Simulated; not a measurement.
## Bi2Te2Se in 7 trial structures

Bi2Te2Se was placed in 7 structures, taken from a database of computed structures, borrowed from other compounds or built from prototypes, and relaxed with PBEsol and then r2SCAN+rVV10, symmetry kept. Energies are static, from a final single point; gaps are the least over its mesh and special points. Computed values for non-magnetic cells; some structures come from databases, others from prototypes and may be hypothetical.

```
                       start   ends in  volume (Å³/atom)  energy, r2SCAN+rVV10 (meV/atom)  gap, r2SCAN+rVV10 (eV)     shaken (PBEsol)
        Sb2S2O type (No. 12)      C2/m             32.31                               89                    0.59          not tested
database cell R-3m (5 atoms)      R-3m             33.01                                0                    0.52  returns (10 atoms)
        K2P2Pd type (No. 63)      Cmcm             36.47                              524                   metal          not tested
                 tetradymite      R-3m             33.01                                0                    0.52  returns (10 atoms)
       K2Te2Pd type (No. 71)      Immm             30.42                              295                   metal          not tested
      Nb2B2Mo type (No. 127)    P4/mbm             29.62                              551                   metal          not tested
       Y2Co2I type (No. 194)  P6_3/mmc             33.13                               21                    0.32          not tested
```
Energies count from the lowest cell; the last column tells what a randomly displaced small cell does when relaxed without symmetry, which tests only the distortions that fit it.

Of the symmetric cells the lowest is the one started from tetradymite, which ends in R-3m (No. 166), 21 meV an atom below the next (Y2Co2I type (No. 194)). Other structures, not tried here, could lie lower.

The start from database cell R-3m (5 atoms) relaxes into the same structure as tetradymite.

The cells in order of energy (the first three):
- tetradymite: R-3m, 33.01 Å³ an atom. Around Bi lie 3 Te at 3.04 Å and 3 Se at 3.09 Å; around Te lie 3 Bi at 3.04 Å; around Se lie 6 Bi at 3.09 Å.
- Y2Co2I type (No. 194): P6_3/mmc, 33.13 Å³ an atom. Around Bi lie 3 Te at 3.04 Å and 3 Se at 3.12 Å; around Te lie 3 Bi at 3.04 Å; around Se lie 6 Bi at 3.12 Å.
- Sb2S2O type (No. 12): C2/m, 32.31 Å³ an atom. Around Bi lie 3 Se at 2.75–2.85 Å and 2 Te at 3.35 Å; around Bi lie 5 Te at 2.90–3.24 Å; around Te lie 3 Bi at 2.90–3.24 Å; around Te lie 4 Bi at 3.09–3.35 Å; around Se lie 3 Bi at 2.75–2.85 Å.

The lowest symmetric cell:
```xyz
5
Lattice="2.1523 1.2427 10.2840 -2.1523 1.2427 10.2840 0.0000 -2.4853 10.2840" Properties=species:S:1:pos:R:3 pbc="T T T"
Bi    0.0000    0.0000   12.1281
Bi    0.0000    0.0000   18.7238
Te    0.0000    0.0000    6.6843
Te    0.0000    0.0000   24.1676
Se    0.0000    0.0000    0.0000
```

Spin-orbit coupling is left out; in compounds of Pb, Bi, Tl or Hg it can lower a gap by up to about 1 eV, split its edges or invert the bands.

Wall-clock times with 5 to 10 atoms in the input: r2SCAN+rVV10 single point (7 runs), 46 s to 2 min each; PBEsol relaxation (9 runs), 56 s to 8.4 min each; r2SCAN+rVV10 relaxation (7 runs), 2.2 to 11 min each. They ran on 2 to 4 threads of various Arm Neoverse and Intel Xeon processors. Launch command of the longest: `dft run input.yaml --threads 2 --pin off --max-ram 2211MiB --backend cpu --events-out ev --progress --plain --runs-dir out`. This isn't a like-for-like benchmark. The hosts were shared, and the program was a development build.
